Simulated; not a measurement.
## 17O NMR of the central transition in AlPO₄

Cell: a Materials Project structure (computed, not necessarily an observed phase), atoms as given.

```cif
data_AlPO4
_symmetry_space_group_name_H-M 'P3_121'
_symmetry_Int_Tables_number 152
_cell_length_a 4.9422
_cell_length_b 4.9422
_cell_length_c 10.9555
_cell_angle_alpha 90.000
_cell_angle_beta 90.000
_cell_angle_gamma 120.000
loop_
_atom_site_label
_atom_site_type_symbol
_atom_site_symmetry_multiplicity
_atom_site_Wyckoff_symbol
_atom_site_fract_x
_atom_site_fract_y
_atom_site_fract_z
Al Al 3 a 0.4656 0.0000 0.3333
P P 3 b 0.4657 0.0000 0.8333
O7 O 6 c 0.2590 0.4151 0.1168
O13 O 6 c 0.4163 0.2936 0.3973
```

One atom of each set is listed.

Computed with an electronic-structure code: DFT, r2SCAN, plane waves and PAW, scalar-relativistic, 500 eV cutoff, Γ-centred 5×5×2 k-points, Fermi–Dirac smearing 0.02 eV.

17O has I = 5/2 and Q = -25.58 mb (Pyykkö 2018); at 7.05 T its Larmor frequency is ν₀ = 40.7 MHz. Only the quadrupole interaction is simulated: positions count from each site's isotropic chemical shift, and shift anisotropy, dipolar and J coupling are left out.

Q: Give C_Q, η, the quadrupolar product P_Q = |C_Q|(1 + η²/3)^½, the second-order isotropic shift and the breadth of the pattern (static powder) for each O site.

A: 

| site | first shell | C_Q (MHz) | η | P_Q (MHz) | δ_QIS (ppm) | breadth (kHz) |
| --- | --- | --- | --- | --- | --- | --- |
| O7 | 1 P at 1.52 Å, 1 Al at 1.74 Å, angle 142° | -6.37 | 0.12 | 6.38 | -147 | 34.4 |
| O13 | 1 P at 1.53 Å, 1 Al at 1.73 Å, angle 142° | -6.41 | 0.17 | 6.44 | -150 | 36.3 |

δ_QIS = −(ν_Q²/30ν₀²)[I(I+1) − 3/4](1 + η²/3) × 10⁶ ppm with ν_Q = 3|C_Q|/[2I(2I−1)]; it falls as 1/B₀² in ppm, and the breadth as 1/B₀ in kHz.

At O7 and O13 V_zz points along the shorter of its two bonds, to P (within 9°) in each case.

A run of the calculation behind this (18 atoms in its input) took 46 s of wall time on one thread of Arm Neoverse V2. Command: `dft run input.yaml --threads 1 --pin off --max-ram 2560MiB --backend cpu --events-out ev --progress --plain --runs-dir out`. The host was shared with other jobs. The program was a development build.
